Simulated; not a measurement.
**ZnSeO3, one structure, two calculations**

Cell: a Materials Project structure (computed, not necessarily an observed phase), atoms as given.

```cif
data_ZnSeO3
_symmetry_space_group_name_H-M 'Pnma'
_symmetry_Int_Tables_number 62
_cell_length_a 6.0040
_cell_length_b 7.8105
_cell_length_c 5.1358
_cell_angle_alpha 90.000
_cell_angle_beta 90.000
_cell_angle_gamma 90.000
loop_
_atom_site_label
_atom_site_type_symbol
_atom_site_symmetry_multiplicity
_atom_site_Wyckoff_symbol
_atom_site_fract_x
_atom_site_fract_y
_atom_site_fract_z
Zn Zn 4 b 0.0000 0.5000 0.5000
Se Se 4 c 0.9716 0.7500 0.0153
O9 O 8 d 0.1889 0.4219 0.8664
O17 O 4 c 0.0783 0.2500 0.3199
```

One atom of each set is listed.

First run. Method: Kohn–Sham DFT, PBE, plane waves and PAW, scalar-relativistic, 420 eV cutoff, Γ-centred 4×3×4 k-points, Fermi–Dirac smearing 0.02 eV.

```json
{"site": "Zn", "V_zz (10²¹ V/m²)": "-4.13", "η": "0.57"}
{"site": "Se", "V_zz (10²¹ V/m²)": "-32.8", "η": "0.11"}
{"site": "O9", "V_zz (10²¹ V/m²)": "12.50", "η": "0.71"}
{"site": "O17", "V_zz (10²¹ V/m²)": "13.16", "η": "0.68"}
```

Second run. The same atoms and settings, except that the gradients are read without the response of the frozen cores to their surroundings (frozen_core: stored), which the first run includes.

(1) What does the second run give?

Results:

(1) 

```
site   V_zz     η  change of V_zz
  Zn  -3.95  0.55           +0.18
  Se  -31.6  0.11           +1.16
  O9  12.83  0.70           +0.33
 O17  13.51  0.68           +0.35
```

The largest change of V_zz is on Se, from -32.8 to -31.6. In per cent, |V_zz| changes by -4 on Zn, -4 on Se, +3 on O (all sites that start above 0.5).

Timing: of two timed runs behind this (inputs of 20 atoms), the shorter took 52 s of wall time and the longer 54 s, on one thread of Arm Neoverse V1. Launch command: `dft run input.yaml --threads 1 --pin off --max-ram 2560MiB --backend cpu --events-out ev --progress --plain --runs-dir out`. The hosts were shared with other jobs. The program was a development build.
